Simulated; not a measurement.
KYP₂O₇: field gradients at two levels of theory

Cell: a computed structure from the Materials Project (it need not be an observed phase).

Space group Cmcm (No. 63); a = 5.7268, b = 9.1883, c = 12.1371 Å.

| site | Wyckoff | site symmetry | x | y | z |
| --- | --- | --- | --- | --- | --- |
| K | 4c | m2m | 0.5000 | 0.8040 | 0.2500 |
| Y | 4a | 2/m.. | 0.0000 | 0.0000 | 0.0000 |
| P | 8f | m.. | 0.5000 | 0.1431 | 0.3708 |
| O9 | 16h | 1 | 0.2805 | 0.9482 | 0.6243 |
| O10 | 8f | m.. | 0.5000 | 0.7302 | 0.5514 |
| O18 | 4c | m2m | 0.5000 | 0.7803 | 0.7500 |

One atom of each set is listed; the run and its k-mesh use a cell of 22 atoms with edges of 5.41, 5.41, 12.14 Å.

First run. The numbers come from a DFT calculation (PBE, plane waves and PAW, scalar-relativistic, 420 eV cutoff, Γ-centred 5×5×2 k-points, Fermi–Dirac smearing 0.02 eV).

```
site  V_zz (10²¹ V/m²)     η
   K              1.10  0.37
   Y              3.48  0.63
   P              5.86  0.03
  O9              7.99  0.03
 O10              8.20  0.18
 O18             12.01  0.44
```

Second run. The same atoms and settings, except that the functional is r2SCAN and the cutoff is 500 eV.

Question: What does the second run give?

Answer: 

```csv
site,V_zz,η,change of V_zz
K,1.16,0.37,+0.06
Y,3.46,0.68,-0.02
P,6.16,0.04,+0.30
O9,8.09,0.04,+0.10
O10,8.23,0.18,+0.03
O18,12.21,0.45,+0.20
```

The largest change of V_zz is on P, from 5.86 to 6.16. In per cent, |V_zz| changes by +5 on K, -1 on Y, +5 on P, 0 to +2 on O (all sites that start above 0.5).

Without spin–orbit coupling (the program notes it for Y) the gradients can shift by some per cent, and by up to a factor of two, as the program warns.
For the first run: At this cell the PBE pressure is 6 GPa, so with PBE the cell would grow if it were relaxed. The entry's cell may itself be off. The largest force is 0.9 eV/Å, so the atoms aren't at the calculated equilibrium and relaxing them would move these values.
For the second run: The largest force is 0.3 eV/Å, so the atoms aren't at the calculated equilibrium and relaxing them would move these values.

Run times: of two timed runs behind this (inputs of 22 atoms), the shorter needed 27 s of wall time and the longer 49 s, on one thread of Intel Xeon 6975P-C (Granite Rapids). Launch command: `dft run input.yaml --threads 1 --pin off --max-ram 2560MiB --backend cpu --events-out ev --progress --plain --runs-dir out`. The hosts were shared, so the times are rough. The program was a development build.
